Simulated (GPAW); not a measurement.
# Au (Fm-3m) in GPAW: a series of runs, part 2 of 2

GPAW 26.7.0. Earlier steps stand in the parts before.

### Step 3. Relaxation of cell and atoms, revPBE+D4

Contents of run.py:

```python
from ase.calculators.mixing import SumCalculator
from ase.filters import FrechetCellFilter
from ase.io import read, write
from ase.optimize import LBFGS
from dftd4.ase import DFTD4
from gpaw import GPAW, PW

atoms = read('POSCAR')

calc = GPAW(mode=PW(600),
            xc='revPBE',
            kpts={'size': (11, 11, 11), 'gamma': True},
            occupations={'name': 'fermi-dirac', 'width': 0.05},
            nbands=14,
            convergence={'density': 1e-05, 'forces': 0.0001},
            maxiter=150,
            txt='gpaw.txt')
atoms.calc = SumCalculator([calc, DFTD4(method='revpbe')])
opt = LBFGS(FrechetCellFilter(atoms), trajectory='relax.traj', logfile='-')
done = opt.run(fmax=0.02, steps=40)
calc.write('gs.gpw')
write('result.traj', atoms)
print('Converged:', done)
print('Cell:', atoms.cell.cellpar().round(4))
print('Volume:', round(atoms.get_volume(), 4))
print(atoms.get_scaled_positions().round(5))
```

Contents of POSCAR:

```
Au
1.0
    0.0000000000      2.0350000000      2.0350000000
    2.0350000000      0.0000000000      2.0350000000
    2.0350000000      2.0350000000      0.0000000000
Au
1
Direct
    0.0000000000      0.0000000000      0.0000000000
```

Potentials or basis: the program's PAW data sets (release 1.2.1) made for this functional, pw.

The run is started by

```bash
> OMP_NUM_THREADS=1 python run.py
```

gpaw.txt:

```text
__  _  _
 | _ |_)|_||  |
 |__||  | ||/\| - 26.7.0

Input parameters:
  mode=PW(ecut=600.0),
  convergence={'density': 1e-05, 'forces': 0.0001},
  kpts=MonkhorstPack(size=(11, 11, 11), gamma=True),
  maxiter=150,
  nbands=14,
  occupations=Occupations(name='fermi-dirac', width=0.05),
  xc=XC(name='revPBE')

Diagonalizing LCAO Hamiltonian
Converting LCAO to pw mode

       Au

Atoms  # Å, Bohr magnetons
|   | symbol |        x |        y |        z |    initial magnetic moments |
|---|--------|----------|----------|----------|-----------------------------|
| 0 |     Au | 0.000000 | 0.000000 | 0.000000 | ( 0.0000,  0.0000,  0.0000) |

Unit cell  # Å
| periodic |        x |        y |        z |  lengths |    angles |
|----------|----------|----------|----------|----------|-----------|
|      yes | 0.000000 | 2.035000 | 2.035000 | 2.877925 | 60.000000 |
|      yes | 2.035000 | 0.000000 | 2.035000 | 2.877925 | 60.000000 |
|      yes | 2.035000 | 2.035000 | 0.000000 | 2.877925 | 60.000000 |

Number of symmetries: 48
Symmetry operations  # r_c * U_cc + t_c -> r_c
|    | kind |            matrix            |
|----|------|------------------------------|
|  0 |  σ   |  1, 0, 0,  1, 0,-1,  1,-1, 0 |
|  1 |  C2  |  1, 0, 0,  1,-1, 0,  1, 0,-1 |
|  2 |  E   |  1, 0, 0,  0, 1, 0,  0, 0, 1 |
|  3 |  σ   |  1, 0, 0,  0, 0, 1,  0, 1, 0 |
|  4 |  C4  |  1, 0,-1,  1, 0, 0,  1,-1, 0 |
|  5 |  S6  |  1, 0,-1,  1,-1, 0,  1, 0, 0 |
|  6 |  σ   |  1, 0,-1,  0, 1,-1,  0, 0,-1 |
|  7 |  C3  |  1, 0,-1,  0, 0,-1,  0, 1,-1 |
|  8 |  S6  |  1,-1, 0,  1, 0, 0,  1, 0,-1 |
|  9 |  C4  |  1,-1, 0,  1, 0,-1,  1, 0, 0 |
| 10 |  C3  |  1,-1, 0,  0,-1, 1,  0,-1, 0 |
| 11 |  σ   |  1,-1, 0,  0,-1, 0,  0,-1, 1 |
| 12 |  σ   |  0, 1, 0,  1, 0, 0,  0, 0, 1 |
| 13 |  C4  |  0, 1, 0,  0, 1,-1, -1, 1, 0 |
[... 196 lines left out ...]
Stress tensor  # eV/Ang^3
|         x |         y |         z |
|-----------|-----------|-----------|
| -0.100324 | -0.000000 | -0.000000 |
| -0.000000 | -0.100324 |  0.000000 |
| -0.000000 |  0.000000 | -0.100324 |

Forces  # eV/Ang
|        x |       y |       z |
|----------|---------|---------|
| -0.00000 | 0.00000 | 0.00000 |  # Au   0

Interpolating wave functions to new cell

       Au

Atoms  # Å, Bohr magnetons
|   | symbol |         x |        y |        z |    initial magnetic moments |
|---|--------|-----------|----------|----------|-----------------------------|
| 0 |     Au | -0.000000 | 0.000000 | 0.000000 | ( 0.0000,  0.0000,  0.0000) |

Unit cell  # Å
| periodic |         x |         y |         z |  lengths |    angles |
|----------|-----------|-----------|-----------|----------|-----------|
|      yes | -0.000000 |  2.052662 |  2.052662 | 2.902903 | 60.000000 |
|      yes |  2.052662 | -0.000000 |  2.052662 | 2.902903 | 60.000000 |
|      yes |  2.052662 |  2.052662 | -0.000000 | 2.902903 | 60.000000 |

Number of symmetries: 48
Symmetry operations  # r_c * U_cc + t_c -> r_c
|    | kind |            matrix            |
|----|------|------------------------------|
|  0 |  σ   |  1, 0, 0,  1, 0,-1,  1,-1, 0 |
|  1 |  C2  |  1, 0, 0,  1,-1, 0,  1, 0,-1 |
|  2 |  E   |  1, 0, 0,  0, 1, 0,  0, 0, 1 |
|  3 |  σ   |  1, 0, 0,  0, 0, 1,  0, 1, 0 |
|  4 |  C4  |  1, 0,-1,  1, 0, 0,  1,-1, 0 |
|  5 |  S6  |  1, 0,-1,  1,-1, 0,  1, 0, 0 |
|  6 |  σ   |  1, 0,-1,  0, 1,-1,  0, 0,-1 |
|  7 |  C3  |  1, 0,-1,  0, 0,-1,  0, 1,-1 |
|  8 |  S6  |  1,-1, 0,  1, 0, 0,  1, 0,-1 |
|  9 |  C4  |  1,-1, 0,  1, 0,-1,  1, 0, 0 |
| 10 |  C3  |  1,-1, 0,  0,-1, 1,  0,-1, 0 |
| 11 |  σ   |  1,-1, 0,  0,-1, 0,  0,-1, 1 |
| 12 |  σ   |  0, 1, 0,  1, 0, 0,  0, 0, 1 |
| 13 |  C4  |  0, 1, 0,  0, 1,-1, -1, 1, 0 |
[... 144 lines left out ...]
SCF iterations
|iter     | |      energy | eigst |  dens |force |
|---------|-|-------------|-------|-------|------|
|iter:   1| |   -2.685426 | -1.62 |       |      |
|iter:   2| |   -2.678710 | -4.44 | -1.61 |      |
|iter:   3| |   -2.655585 | -3.31 | -1.66 |      |
|iter:   4| |   -2.656358 | -4.42 | -2.53 |      |
|iter:   5| |   -2.656799c| -4.12 | -2.82 |      |
|iter:   6| |   -2.656797c| -7.26 | -4.20 |      |
|iter:   7| |   -2.656797c| -7.70c| -4.49 |      |
|iter:   8| |   -2.656797c| -9.04c| -5.81c|      |
|iter:   9| |   -2.656797c| -9.75c| -6.28c|-24.83c|

Converged in 9 steps
Energy contributions relative to reference atoms: (reference = -516608.788256)

Energy contributions:
  Kinetic:          -5.707424
  Coulomb:           4.399495
  Zero:              0.148320
  External:          0.000000
  Xc:               -1.496591
  Entropy:          -0.001195
  Spinorbit:         0.000000
  ----------------------------
  Free energy:      -2.657394
  Extrapolated:     -2.656797
[... 25 lines left out ...]
Stress tensor  # eV/Ang^3
|         x |         y |         z |
|-----------|-----------|-----------|
| -0.067624 | -0.000000 |  0.000000 |
| -0.000000 | -0.067624 |  0.000000 |
|  0.000000 |  0.000000 | -0.067624 |

Forces  # eV/Ang
|       x |       y |       z |
|---------|---------|---------|
| 0.00000 | 0.00000 | 0.00000 |  # Au   0

Interpolating wave functions to new cell

       Au

Atoms  # Å, Bohr magnetons
|   | symbol |         x |        y |        z |    initial magnetic moments |
|---|--------|-----------|----------|----------|-----------------------------|
| 0 |     Au | -0.000000 | 0.000000 | 0.000000 | ( 0.0000,  0.0000,  0.0000) |

Unit cell  # Å
| periodic |         x |        y |         z |  lengths |    angles |
|----------|-----------|----------|-----------|----------|-----------|
|      yes | -0.000000 | 2.056661 |  2.056661 | 2.908558 | 60.000000 |
|      yes |  2.056661 | 0.000000 |  2.056661 | 2.908558 | 60.000000 |
|      yes |  2.056661 | 2.056661 | -0.000000 | 2.908558 | 60.000000 |

Number of symmetries: 48
Symmetry operations  # r_c * U_cc + t_c -> r_c
|    | kind |            matrix            |
|----|------|------------------------------|
|  0 |  σ   |  1, 0, 0,  1, 0,-1,  1,-1, 0 |
|  1 |  C2  |  1, 0, 0,  1,-1, 0,  1, 0,-1 |
|  2 |  E   |  1, 0, 0,  0, 1, 0,  0, 0, 1 |
|  3 |  σ   |  1, 0, 0,  0, 0, 1,  0, 1, 0 |
|  4 |  C4  |  1, 0,-1,  1, 0, 0,  1,-1, 0 |
|  5 |  S6  |  1, 0,-1,  1,-1, 0,  1, 0, 0 |
|  6 |  σ   |  1, 0,-1,  0, 1,-1,  0, 0,-1 |
|  7 |  C3  |  1, 0,-1,  0, 0,-1,  0, 1,-1 |
|  8 |  S6  |  1,-1, 0,  1, 0, 0,  1, 0,-1 |
|  9 |  C4  |  1,-1, 0,  1, 0,-1,  1, 0, 0 |
| 10 |  C3  |  1,-1, 0,  0,-1, 1,  0,-1, 0 |
| 11 |  σ   |  1,-1, 0,  0,-1, 0,  0,-1, 1 |
| 12 |  σ   |  0, 1, 0,  1, 0, 0,  0, 0, 1 |
| 13 |  C4  |  0, 1, 0,  0, 1,-1, -1, 1, 0 |
[... 144 lines left out ...]
SCF iterations
|iter     | |      energy | eigst |  dens |force |
|---------|-|-------------|-------|-------|------|
|iter:   1| |   -2.664885 | -2.83 |       |      |
|iter:   2| |   -2.664530 | -5.71 | -2.25 |      |
|iter:   3| |   -2.663305c| -4.58 | -2.30 |      |
|iter:   4| |   -2.663344c| -5.71 | -3.18 |      |
|iter:   5| |   -2.663369c| -5.41 | -3.47 |      |
|iter:   6| |   -2.663369c| -7.87c| -4.80 |      |
|iter:   7| |   -2.663369c| -8.14c| -5.13c|      |
|iter:   8| |   -2.663369c| -8.81c| -6.24c|-24.79c|

Converged in 8 steps
Energy contributions relative to reference atoms: (reference = -516608.788256)

Energy contributions:
  Kinetic:          -6.189953
  Coulomb:           4.811098
  Zero:              0.147126
  External:          0.000000
  Xc:               -1.431072
  Entropy:          -0.001137
  Spinorbit:         0.000000
  ----------------------------
  Free energy:      -2.663937
  Extrapolated:     -2.663369
[... 25 lines left out ...]
Stress tensor  # eV/Ang^3
|         x |         y |         z |
|-----------|-----------|-----------|
| -0.060868 |  0.000000 | -0.000000 |
|  0.000000 | -0.060868 | -0.000000 |
| -0.000000 | -0.000000 | -0.060868 |

Forces  # eV/Ang
|       x |       y |       z |
|---------|---------|---------|
| 0.00000 | 0.00000 | 0.00000 |  # Au   0

# Writing to gs.gpw (mode='')
```

Results:

```
Free energy                            : -3.7608 eV
Relaxed volume                         : 17.40 Å³/atom
Relaxed cell                           : a = 2.909 Å, b = 2.909 Å, c = 2.909 Å, α = 60.00°, β = 60.00°, γ = 60.00°
Space group after relaxing (to 0.05 Å) : Fm-3m (No. 225)
Energy gained by relaxing              : 9.9 meV/atom
Ionic steps                            : 3
Pressure after relaxing                : 0.1 GPa
Band gap on the k mesh                 : none (metal or under the smearing width)
Dispersion energy per atom             : -1.097 eV
```

Step by step:
```
step  energy change (eV)  largest force (eV/Å)  pressure (GPa)  volume (Å³)
   1              0.0000                0.0000            5.75        16.85
   2             -0.0095                0.0000            1.03        17.30
   3             -0.0099                0.0000            0.06        17.40
```

Final structure:
```cif
data_structure
_symmetry_space_group_name_H-M 'P 1'
_symmetry_Int_Tables_number 1
_cell_length_a 2.9086
_cell_length_b 2.9086
_cell_length_c 2.9086
_cell_angle_alpha 60.000
_cell_angle_beta 60.000
_cell_angle_gamma 60.000
_cell_volume 17.40
loop_
_atom_site_label
_atom_site_type_symbol
_atom_site_fract_x
_atom_site_fract_y
_atom_site_fract_z
_atom_site_occupancy
Au1 Au 0.00000 0.00000 0.00000 1
```

Caveat: with this Au data set, volumes or pressures lay over 1.5 % or 2 GPa off other programs in two to four cells of ten; the real-space grid changes only in steps as the cell moves; pairwise dispersion overbinds metals, which lowers pressure and volume. Zero-point motion and thermal expansion aren't in these numbers.

### Step 4. Relaxation of cell and atoms, BLYP+D3(BJ)

Contents of run.py:

```python
from ase.calculators.mixing import SumCalculator
from ase.filters import FrechetCellFilter
from ase.io import read, write
from ase.optimize import BFGS
from dftd3.ase import DFTD3
from gpaw import GPAW, PW, setup_paths

setup_paths.insert(0, '.')

atoms = read('POSCAR')

calc = GPAW(mode=PW(600),
            xc='BLYP',
            kpts={'size': (11, 11, 11), 'gamma': True},
            occupations={'name': 'fermi-dirac', 'width': 0.05},
            nbands=14,
            convergence={'density': 1e-05, 'forces': 0.0001},
            eigensolver='davidson',
            maxiter=150,
            txt='gpaw.txt')
atoms.calc = SumCalculator([calc, DFTD3(method='blyp', damping='d3bj')])
opt = BFGS(FrechetCellFilter(atoms), trajectory='relax.traj', logfile='-')
done = opt.run(fmax=0.02, steps=100)
calc.write('gs.gpw')
write('result.traj', atoms)
print('Converged:', done)
print('Cell:', atoms.cell.cellpar().round(4))
print('Volume:', round(atoms.get_volume(), 4))
print(atoms.get_scaled_positions().round(5))
```

POSCAR is that of step 3.

Potentials or basis: PAW data sets generated in the run's folder for this functional, pw.

The run is started by

```bash
> gpaw-setup -f BLYP Au
> OMP_NUM_THREADS=1 python run.py
```

It converged, with:

```
Free energy                            : -3.7865 eV
Relaxed volume                         : 17.81 Å³/atom
Relaxed cell                           : a = 2.931 Å, b = 2.931 Å, c = 2.931 Å, α = 60.00°, β = 60.00°, γ = 60.00°
Space group after relaxing (to 0.05 Å) : Fm-3m (No. 225)
Energy gained by relaxing              : 28.9 meV/atom
Ionic steps                            : 3
Pressure after relaxing                : 0.2 GPa
Band gap on the k mesh                 : none (metal or under the smearing width)
Dispersion energy per atom             : -1.468 eV
```

Step by step:
| step | energy change (eV) | largest force (eV/Å) | pressure (GPa) | volume (Å³) |
| --- | --- | --- | --- | --- |
| 1 | 0.0000 | 0.0000 | 10.01 | 16.85 |
| 2 | -0.0278 | 0.0000 | 1.70 | 17.63 |
| 3 | -0.0289 | 0.0000 | 0.17 | 17.81 |

Final structure:
```
CELL_PARAMETERS angstrom
0.00000 2.07260 2.07260
2.07260 0.00000 2.07260
2.07260 2.07260 0.00000
ATOMIC_POSITIONS crystal
Au 0.00000 0.00000 0.00000
```

Levels at points of the mesh, in eV from the Fermi level:
```csv
k point,band 2,band 3,band 4,band 5,band 6,band 7,band 8,band 9,band 10
"(0.00, 0.00, 0.00)",-4.67,-4.67,-4.67,-3.28,-3.28,16.12,19.32,19.32,19.32
```

Caveat: with this Au data set, volumes or pressures lay over 1.5 % or 2 GPa off other programs in two to four cells of ten; the real-space grid changes only in steps as the cell moves; pairwise dispersion overbinds metals, which lowers pressure and volume. Spin-orbit coupling is left out, which matters for the levels of Au.

### Step 5. The runs side by side

| level | potentials or basis | optimizer | fmax | max steps | eigensolver | gap on the mesh (eV) | pressure (GPa) | relaxed volume (Å³/atom) |
| --- | --- | --- | --- | --- | --- | --- | --- | --- |
| revPBE+D3(BJ) | the program's PAW data sets (release 1.2.1) made for this functional, pw | LBFGS | 0.01 eV/Å | 60 | - | none | 0.0 | 17.17 |
| revPBE+D4 | the program's PAW data sets (release 1.2.1) made for this functional, pw | LBFGS | 0.02 eV/Å | 40 | - | none | 0.1 | 17.40 |
| BLYP+D3(BJ) | PAW data sets generated in the run's folder for this functional, pw | BFGS | 0.02 eV/Å | 100 | davidson | none | 0.2 | 17.81 |

Alike in all rows: task relaxation of cell and atoms; no spin polarisation; cell relaxed; k mesh 11 × 11 × 11; cutoff (eV) 600; smearing fermi-dirac 0.05 eV.

Caveats: with this Au data set, volumes or pressures lay over 1.5 % or 2 GPa off other programs in two to four cells of ten; the real-space grid changes only in steps as the cell moves; pairwise dispersion overbinds metals, which lowers pressure and volume.

Total energies depend on the potentials used, so only differences within one code and one set of settings carry meaning.
